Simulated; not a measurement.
**NaCuO2: a single-point run**

Wanted: a converged single-point run for NaCuO2, and a check of what comes out. The structure is shown as the input types it.

Method: density functional or hybrid calculation with the settings of its input, plane waves (as first typed).

**1. The structure to begin with**

Symmetry: C2/m, No. 12, monoclinic system. Conventional cell: a = 6.390 Å, b = 2.729 Å, c = 6.076 Å, α = 90.00°, β = 120.77°, γ = 90.00°. Na (site symmetry 2/m) is surrounded by 6 O at 2.35 to 2.38 Å. Cu (site symmetry 2/m) has 4 O at 1.83 Å in its first shell of neighbours. O (site symmetry m) has 2 Cu at 1.83 Å and 3 Na at 2.35 to 2.38 Å in its first shell of neighbours.

Coordinates:

```xyz
4
Lattice="3.1949 -1.3646 -0.0070 3.1949 1.3646 -0.0070 -3.0976 0.0000 5.2277" Properties=species:S:1:pos:R:3 pbc="T T T"
Na   -1.5488    0.0000    2.6138
Cu    0.0000    0.0000    0.0000
O     2.9267    0.0000    1.1791
O     0.3654    0.0000    4.0346
```

**2. Input and run**

Input file input.yaml:

```yaml
crystal:
  lattice:
    - [3.1948694545, -1.3646002887, -0.0070164366]
    - [3.1948694545, 1.3646002887, -0.0070164366]
    - [-3.0975833839, 0.0, 5.2276580943]
  atoms:
    - { symbol: Na, position: [0.0, 0.0, 0.5] }
    - { symbol: Cu, position: [0.0, 0.0, 0.0] }
    - { symbol: O, position: [0.5681136665, 0.5681136665, 0.2270693474] }
    - { symbol: O, position: [0.4318863335, 0.4318863335, 0.7729306526] }
kpoints:
  mp_grid: { grid: [8, 8, 4] }
hamiltonian:
  xc: pbesol
scf:
  occupations: { method: fixed }
  n_extra_bands: 5
  mixing: { beta: 0.005 }
  max_iter: 69
output:
  forces: true
  stress: true
  eigenvalues: true
```

On the command line:

```sh
dft run input.yaml --threads 4 --pin off --max-ram 4608MiB --backend cpu --events-out ev --progress --plain --runs-dir out
```

**Question.** How will this run end, and is anything wrong with its input?

The program finished normally. Convergence says nothing about whether the input makes sense.

Look at the input: scf.mixing.beta is 0.005. What could go wrong: mixing too weak. Here it converged all the same; such a setting changes the road, not the converged state.

The test: delete scf.mixing.beta (the default then holds).

Timing: of two timed runs behind this (inputs of 4 atoms), the shorter needed 1.4 s of wall time and the longer 1.5 s, on 4 threads of Arm Neoverse V2. Among them: PBEsol single point, 1.5 s. The hosts were shared with other jobs. The program was a development build.
